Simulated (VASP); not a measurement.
The system is Th.

```xyz
1
Lattice="-2.0550 2.0550 2.0550 2.0550 -2.0550 2.0550 2.0550 2.0550 -2.0550" Properties=species:S:1:pos:R:3 pbc="T T T"
Th    0.0000    0.0000    0.0000
```

This isn't the form of Th at room conditions, which is fcc.

Base run:

| Quantity | Value |
| --- | --- |
| Program | VASP 6.6.1 |
| Functional | PBE |
| Potentials or basis | VASP PAW PBE potentials, release 64 (Th) |
| Cutoff | 520 eV |
| k mesh | 14 × 14 × 14 |
| Occupations | fermi-dirac, width 0.28 eV |
| Spin | no spin polarisation |

Its results: band gap on the k mesh none (metal or under the smearing width); pressure -1.8 GPa.

Q: The run is repeated on the same cell with these changes: occupations from fermi-dirac, width 0.28 eV to methfessel-paxton, width 0.2 eV; further incar settings from ALGO = Normal; EDIFF = 1e-07; NBANDS = 12 to ALGO = Normal; EDIFF = 1e-06; NBANDS = 12. What comes out?

A: Band gap on the k mesh none (metal or under the smearing width); pressure -3.3 GPa.

Caveats: spin-orbit coupling is left out, which moves the levels of the heavy elements.

Timing: of two timed runs behind this (PBE single point), the shorter took 29 s of wall time and the longer 32 s, on one MPI rank of Intel Xeon Platinum 8488C (Sapphire Rapids). Launch command: `mpirun -np 1 vasp_std > vasp.out`. The hosts were shared with other jobs, which can slow a run.
